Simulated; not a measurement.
Input and command of a calculation (plane waves; scalar-relativistic PAW potentials unless the input names others):

```yaml
crystal:
  lattice:
    - [4.045661436, 0.0, 0.0]
    - [0.0, 4.045661436, 0.0]
    - [0.0, 0.0, 4.045661436]
  atoms:
    - { symbol: Ta, position: [0.0, 0.0, 0.0] }
    - { symbol: F, position: [0.5, 0.0, 0.0] }
    - { symbol: F, position: [0.0, 0.5, 0.0] }
    - { symbol: F, position: [0.0, 0.0, 0.5] }
basis:
  ecutwfc: 420
kpoints:
  mp_grid: { grid: [12, 12, 12] }
hamiltonian:
  xc: pbesol
scf:
  occupations: { method: fixed }
  max_iter: 60
output:
  forces: true
  eigenvalues: true
  stress: true
```

```bash
dft run input.yaml --threads 1 --pin off --max-ram 1331MiB --backend cpu --events-out ev --progress --plain --runs-dir out
```

Abridged log:
```
Basis set: ecut = 420 eV, 1309 PW (Γ), exchange–correlation on 60×60×60 points (8 copies of the dense FFT grid, shifted against one another)
Bands: 21, of which v1, the nominal top of the filled ones, is band 17 counted from 1 (16 counted from 0)
Symmetry: 48 space group operations
k-points: 84 of 1728
SCF iter   1: F=—  HF=-12208.249071 eV  |F-HF|=—  |Δ(HF+E_count)|=         —  Δρ=1.40e-2  dr2=9.06e-2  ethr=1.77e-3  ⟨swp⟩=3.9  Hψ=7419  notcnv=0  defer=163
SCF iter   2: F=—  HF=-12208.225775 eV  |F-HF|=—  |Δ(HF+E_count)|=   2.33e-2  Δρ=2.95e-3  dr2=3.47e-3  ethr=2.66e-4  ⟨swp⟩=2.2  Hψ=3402  notcnv=0  defer=167
SCF iter   3: F=—  HF=-12208.225377 eV  |F-HF|=—  |Δ(HF+E_count)|=   3.99e-4  Δρ=1.21e-3  dr2=1.30e-3  ethr=1.02e-5  ⟨swp⟩=2.0  Hψ=2638  notcnv=0  defer=168
SCF iter   4: F=—  HF=-12208.225466 eV  |F-HF|=—  |Δ(HF+E_count)|=   8.95e-5  Δρ=2.81e-4  dr2=1.47e-4  ethr=3.81e-6  ⟨swp⟩=2.1  Hψ=2700  notcnv=0  defer=168
SCF iter   5: F=—  HF=-12208.225560 eV  |F-HF|=—  |Δ(HF+E_count)|=   9.42e-5  Δρ=6.03e-5  dr2=4.51e-6  ethr=4.33e-7  ⟨swp⟩=2.0  Hψ=2479  notcnv=0  defer=131
SCF iter   6: F=—  HF=-12208.224936 eV  |F-HF|=—  |Δ(HF+E_count)|=   6.25e-4  Δρ=2.24e-5  dr2=1.88e-7  ethr=1.33e-8  ⟨swp⟩=2.1  Hψ=3162  notcnv=0  defer=103
SCF iter   7: F=-12208.224936 eV  HF=-12208.224936 eV  |F-HF|=9.53e-9  |Δ(HF+E_count)|=   4.08e-7  Δρ=5.26e-6  dr2=7.20e-9  ethr=2.94e-10  ⟨swp⟩=7.2  Hψ=7763  notcnv=0
SCF 1 converged in 7 iterations: F = -12208.224936 eV  dr2 = 7.20e-9
SCF converged after 7 iterations
Free energy (F): -12208.224936 eV
Harris-Foulkes:  -12208.224936 eV  (|F-HF|=9.53e-9)
Internal energy: -12208.224936 eV  (E = F + TS)
E sigma→0 (E₀):  -12208.224936 eV
Fermi energy:    9.947105 eV
--- Forces (eV/Å), atoms counted from 1 ---
  atom   1  Ta     0.00000000     0.00000000     0.00000000
  atom   2  F      0.00000000     0.00000000     0.00000000
  atom   3  F      0.00000000     0.00000000     0.00000000
  atom   4  F      0.00000000     0.00000000     0.00000000
--- Stress (GPa, compression-positive) ---
        5.861474       0.000000       0.000000
        0.000000       5.861474       0.000000
        0.000000       0.000000       5.861474
  P = ⅓ Tr σ = 5.8615 GPa (58.615 kbar)
```

**Question.** What should be changed?

**Answer.** The fault is fixed occupations on a metal: they fill the same number of bands at every k-point, while the true filling differs from point to point (scf.occupations: {"method": "gaussian", "width": 0.1} → {"method": "fixed"}, the first being the value of the sound run). Setting it back cures it. The log, from which this was withheld above, says: «WARN: a fill by count may have filled part of one level: at k-index 0 the highest filled band, 7.434676 eV, and the lowest empty band, 7.434676 eV, stand 1.776e-15 eV apart, within the solve's uncertainty, 3.162e-4 eV. If they are one level, whatever splits it, however little, can move the result. A smearing (`scf.occupations.method` with a `width`) well over the split that the run's distortions make …» The run converged all the same, with an energy at zero smearing 169 meV/atom above the reference's, pressure 5.86 GPa, largest force 0.000 eV/Å, no gap on the mesh, so convergence alone doesn't show that an input is right. A reference run from the same start on usual settings converged with pressure 2.71 GPa, largest force 0.000 eV/Å, no gap on the mesh.

Of two timed runs behind this (inputs of 4 atoms), the shorter took 12 s of wall time and the longer 14 s, on one thread (processor not recorded). Of these: PBEsol single point, 12 s. The program was a development build.
